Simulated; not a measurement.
Crystal: Fe3Ge.

```
Ge Fe
1.0
     0.00000    2.87559    2.87559
     2.87559    0.00000    2.87559
     2.87559    2.87559    0.00000
Ge Fe
1 3
Direct
  0.00000 0.00000 0.00000
  0.75000 0.75000 0.75000
  0.25000 0.25000 0.25000
  0.50000 0.50000 0.50000
```

The cell comes from a database or a generator and needn't be the stable form of this composition.

Base run:

- Program: an electronic-structure code
- Functional: r2SCAN
- Potentials or basis: all-electron LAPW, scalar-relativistic
- Cutoff: 282 eV
- Density cutoff: 1129 eV
- Basis error allowed: 0.002 eV/atom
- k mesh: 8 × 8 × 8
- Occupations: fermi-dirac, width 0.05 eV
- Spin: collinear spin, ferromagnetic start
- Starting moments: [0.0, 3.0, 3.0, 3.0] μB

Its results: pressure -0.5 GPa; net moment 7.08 μB per cell; site moments Ge -0.09; Fe +2.38, +2.69 μB.

Problem. The run is repeated on the same cell with these changes: functional from r2SCAN to PBEsol. What comes out?

Solution. Pressure -10.9 GPa; net moment 5.66 μB per cell; site moments Ge -0.07; Fe +1.63, +2.58 μB.

Not every run made on this cell is shown here.

Wall time of the runs with 4 atoms in the input: PBEsol band structure, 23 s; r2SCAN band structure, 34 s. They ran on 4 threads of Arm Neoverse V2. This isn't a like-for-like benchmark. The hosts were shared, so the times are rough. The program was a development build.
